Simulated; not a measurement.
## All-electron card of TiAu

```
Ti Au
1.0
     3.27894    0.00000    0.00000
     0.00000    3.27894    0.00000
     0.00000    0.00000    3.27894
Ti Au
1 1
Direct
  0.50000 0.50000 0.50000
  0.00000 0.00000 0.00000
```

Atom numbers follow the list: Ti1, Au2.

The conventional cell has a = 3.279 Å, b = 3.279 Å, c = 3.279 Å, α = 90.00°, β = 90.00°, γ = 90.00°. Around Ti (atom 1) lie 8 Au at 2.84 Å. Au (atom 2) has 8 Ti at 2.84 Å as nearest neighbours.

Structure from Materials Project entry mp-11259 (possibly hypothetical), not relaxed further.

Other magnetic orders may lie lower; this is the state that the run reached.

Spin–orbit coupling is left out, though it moves levels of the heavy atoms by tenths of an eV or more.

Methods: DFT, PBEsol, all-electron LAPW, scalar-relativistic; DFT, PBEsol, PAW with the program's default frozen-core files, scalar-relativistic; DFT, PBEsol, all-electron PAW with datasets made for the crystal, scalar-relativistic.

For LAPW: a Γ-centred 10×10×10 k mesh, Fermi–Dirac smearing of 0.03 eV, basis error target 0.5 meV/atom, spin-polarised from start moments Ti1 1 μB. PAW takes a cutoff of 420 eV at this cell (files made with PBE, cores remade for this functional). The crystal-made all-electron datasets (AE datasets) take a cutoff of 260 eV at this cell. The runs share mesh, smearing and spin set-up. Values come from LAPW unless marked.

```
Density of states at the Fermi level (0.2 eV bin)                                                                      : 1.55 states/eV per cell
Löwdin charges (with 0.41 e of the cell spilling out of the atomic basis, so their sizes and signs hang on that basis) : Ti1 0.17, Au2 0.24 e
Contact hyperfine fields (crystal-made datasets)                                                                       : Ti1 -4.6, Au2 -44.6 T, core polarisation included, positive along the moment of the spin-up electrons
Moment of the cell                                                                                                     : 1.02 μB
Band gap                                                                                                               : none: bands cross the Fermi level, a metal
Volume per atom                                                                                                        : 17.63 Å³
```

Q: Give the computed value. Moments in the spheres.

A: Ti1 0.78, Au2 0.11 μB.

Q: Give the computed value. Bader charges (from the PAW run).

A: Ti1 +1.35, Au2 -1.35 e.

Q: Give the computed value. Pressure at this cell.

A: -6.60 GPa.

Run times: 3 timed runs behind this (inputs of 2 atoms) took 22 to 96 s of wall time each, on one thread of Arm Neoverse V1. Launch command: `dft run input.yaml --threads 1 --pin off --max-ram 3072MiB --backend cpu --events-out ev --progress --plain --runs-dir out`. The hosts were shared, so the times are rough. The program was a development build.
